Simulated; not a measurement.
Space group Pm-3m (No. 221). a = 2.593 Å, b = 2.593 Å, c = 2.593 Å, α = 90.00°, β = 90.00°, γ = 90.00°
| atom | site | symmetry | x | y | z |
| --- | --- | --- | --- | --- | --- |
| Be | 1a | m-3m | 0.0000 | 0.0000 | 0.0000 |
| Co | 1b | m-3m | 0.5000 | 0.5000 | 0.5000 |

Equation of state of this BeCo structure (not necessarily the ground state), with shape and atoms relaxed at each volume where symmetry leaves them free. It has no gap at any of these volumes. Method: DFT PBE, scalar-relativistic, plane waves, PAW.

Plane waves to 420 eV, a k mesh through Γ of 16×16×16 on the computed 2-atom cell and Gaussian smearing (0.10 eV); collinear spin.

```json
{"V (Å³/atom)": "7.669", "E − E(largest V) (meV/atom)": "50.82", "P (GPa)": "33.07"}
{"V (Å³/atom)": "7.931", "E − E(largest V) (meV/atom)": "5.50", "P (GPa)": "22.78"}
{"V (Å³/atom)": "8.192", "E − E(largest V) (meV/atom)": "-24.31", "P (GPa)": "13.99"}
{"V (Å³/atom)": "8.454", "E − E(largest V) (meV/atom)": "-40.83", "P (GPa)": "6.47"}
{"V (Å³/atom)": "8.715", "E − E(largest V) (meV/atom)": "-45.97", "P (GPa)": "0.02"}
{"V (Å³/atom)": "8.977", "E − E(largest V) (meV/atom)": "-41.35", "P (GPa)": "-5.50"}
{"V (Å³/atom)": "9.238", "E − E(largest V) (meV/atom)": "-28.34", "P (GPa)": "-10.24"}
{"V (Å³/atom)": "9.587", "E − E(largest V) (meV/atom)": "0.00", "P (GPa)": "-15.50"}
```

**Question.** Fit a third-order Birch–Murnaghan equation to E(V).

**Answer.** V0 = 8.72 Å³/atom, B0 = 199 GPa, B0' = 4.1.

Wall-clock times with 2 atoms in the input, where recorded: PBE single point (6 runs), 6.7 to 7.3 s each on one thread of Arm Neoverse V2; PBE cell relaxation, 33 s on one thread of Arm Neoverse V1. Launch command: `dft run input.yaml --threads 1 --pin off --max-ram 2560MiB --backend cpu --events-out ev --progress --plain --runs-dir out`. The times give a sense of scale, and aren't a controlled comparison. The hosts were shared, and the program was a development build.
